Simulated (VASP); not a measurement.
Write the native input for VASP 6.6.1 that does the following.

| Item | Value |
| --- | --- |
| Task | electron localisation function |
| Functional | PBEsol |
| Dispersion | D3(BJ) |
| Potentials or basis | VASP PAW PBE potentials, release 64 (Zr_sv, Si, O) |
| Cutoff | 520 eV |
| k mesh | 6 × 6 × 6 |
| Occupations | tetrahedron |
| Spin | no spin polarisation |
| Further INCAR settings | PREC = Normal; LASPH = False; ALGO = Fast; EDIFF = 1e-07 |

The structure of ZrSiO4 (Zircon) lies in POSCAR:

```
ZrSiO4
5.5473
   -0.595514935194      0.595514935194      0.539181223298
    0.595514935194     -0.595514935194      0.539181223298
    0.595514935194      0.595514935194     -0.539181223298
Zr Si O
2 2 8
Direct
    0.0000000000      0.0000000000      0.0000000000
    0.7500000000      0.2500000000      0.5000000000
    0.5000000000      0.5000000000      0.0000000000
    0.2500000000      0.7500000000      0.5000000000
    0.6797000000      0.4958000000      0.8161000000
    0.2458000000      0.9297000000      0.3161000000
    0.6797000000      0.8636000000      0.1839000000
    0.6136000000      0.9297000000      0.6839000000
    0.0703000000      0.3864000000      0.3161000000
    0.5042000000      0.3203000000      0.1839000000
    0.0703000000      0.7542000000      0.6839000000
    0.1364000000      0.3203000000      0.8161000000
```

These files were run (other wordings do the same):

INCAR

```
ALGO = Fast ; EDIFF = 1E-7
ENCUT = 520 ; GGA = PS
ISIF = 2 ; ISMEAR = -5
IVDW = 12 ; LASPH = False
LCHARG = True ; LELF = True
LREAL = False ; LWAVE = False
NELM = 60 ; PREC = Normal
SIGMA = 0.05
```

KPOINTS

```
k-points
0
Gamma
  6 6 6
```

Potentials or basis: VASP PAW PBE potentials, release 64 (Zr_sv, Si, O).

The run is started by

```console
$ cat potpaw_PBE.64/Zr_sv/POTCAR potpaw_PBE.64/Si/POTCAR potpaw_PBE.64/O/POTCAR > POTCAR
$ mpirun -np 1 vasp_std > vasp.out
```

It gave:

```
Pressure                   : -1.1 GPa
Largest force              : 0.480 eV/Å
Band gap on the k mesh     : 4.68 eV, indirect (least direct gap 4.93 eV)
Dispersion energy per atom : -0.186 eV
```

Caveat: the PAW data sets were made with another functional, which shifts forces and pressure a little.

It took 96 s on 1 thread of Intel(R) Xeon(R) 6975P-C (Granite Rapids), on a shared host, peak memory 0.3 GiB.
